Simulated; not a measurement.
# TiS2: the band gap up the ladder of functionals

An exercise on one series of results from a longer session: the logs are not shown, and one member is left open.

The runs shown are made with an electronic-structure code. PAW datasets, plane waves. The values are computed, spin-unpolarised, and not measurements.

### The structure to begin with

The cell was relaxed beforehand with r2SCAN+rVV10.

The symmetry is P-3m1 (No. 164, trigonal); conventional cell a = 3.411 Å, c = 5.741 Å, 19.28 Å³ an atom. Ti has 6 S at 2.42 Å; S has 3 Ti at 2.42 Å.

The structure in full:

```cif
data_structure
_symmetry_space_group_name_H-M 'P-3m1'
_symmetry_Int_Tables_number 164
_cell_length_a 3.4109
_cell_length_b 3.4109
_cell_length_c 5.7414
_cell_angle_alpha 90.000
_cell_angle_beta 90.000
_cell_angle_gamma 120.000
_cell_volume 57.85
loop_
_atom_site_label
_atom_site_type_symbol
_atom_site_symmetry_multiplicity
_atom_site_Wyckoff_symbol
_atom_site_fract_x
_atom_site_fract_y
_atom_site_fract_z
_atom_site_occupancy
Ti1 Ti 1 a 0.00000 0.00000 0.00000 1
S1 S 2 d 0.66667 0.33333 0.75520 1
```

Set-up of the first run:

Input file input.yaml:

```yaml
crystal:
  lattice:
    - [2.9477709452, -1.705441662, 0.1903350794]
    - [2.9477709452, 1.705441662, 0.1903350794]
    - [-0.3700345941, 0.0, 5.7294315081]
  atoms:
    - { symbol: Ti, position: [0.0, 0.0, 0.0] }
    - { symbol: S, position: [0.3333293176, 0.3333293176, 0.7551995251] }
    - { symbol: S, position: [0.6666706824, 0.6666706824, 0.2448004749] }
kpoints:
  mp_grid: { grid: [12, 12, 4] }
  band_path:
    path:
      - [[0.0, 0.0, 0.0], [0.4999998624809, 0.4999996791221, -1.520954580392e-05], [0.333333241654, 0.6666664833078, -1.520954859272e-05], [0.0, 0.0, 0.0], [-3.360420721649e-18, -5.569139250443e-18, 0.4999999999388], [0.4999998624809, 0.4999996791221, 0.499984790393], [0.333333241654, 0.6666664833078, 0.4999847903902], [-3.360420721649e-18, -5.569139250443e-18, 0.4999999999388]]
      - [[0.4999998624809, 0.4999996791221, 0.499984790393], [0.4999998624809, 0.4999996791221, -1.520954580392e-05]]
      - [[0.333333241654, 0.6666664833078, 0.4999847903902], [0.333333241654, 0.6666664833078, -1.520954859272e-05]]
    npoints: 10
hamiltonian:
  xc: pbe
scf:
  occupations: { method: fermi_dirac, width: 0.02 }
  n_extra_bands: 4
output:
  forces: true
  stress: true
  eigenvalues: true
```

Command:

```
$ dft run input.yaml --threads 2 --pin off --max-ram 29491MiB --backend cpu --events-out ev --progress --plain --runs-dir out
```

Steps of the session up to this table: Band structure with PBE; r2SCAN; Single point with HSE06; Single point with PBE0; LDA at the same geometry.

One of the session's tables, all rows but one given; the rest of the session is left out.

```
 level  gap (eV)
   PBE         ?
r2SCAN      0.14
 HSE06      0.61
   LDA     -0.18
```

Q: Estimate the row for PBE from the others.

As computed: gap (eV): -0.08. In the column «gap (eV)» it lies between LDA (-0.18) and r2SCAN (0.14).

Meshes: PBE 12×12×4, r2SCAN 12×12×4, HSE06 6×6×4, LDA 12×12×4

What this shows: PBE finds no gap, while r2SCAN, HSE06 open one of up to 0.61 eV: the level of theory decides whether this is called a metal.

Caveats from the session: Warnings in the runs' records: near symmetry operations not taken, stress scf threshold loose, stress exchange threshold loose, metallic semilocal start.

Wall times with 3 atoms in the input: LDA single point, 3.6 s on 2 threads; PBE band structure, 3.7 s on 2 threads; r2SCAN single point, 12 s on 2 threads; PBE0 single point, 27 s on one NVIDIA H100 GPU, with 2 threads; HSE06 single point, 37 s on one NVIDIA H100 GPU, with 2 threads. They ran on 2 threads of AMD EPYC 7R13 (Zen 3), plus one NVIDIA H100 GPU for 2 of the runs. Each time covers all that its run computed. The hosts were shared, and the program was a development build.
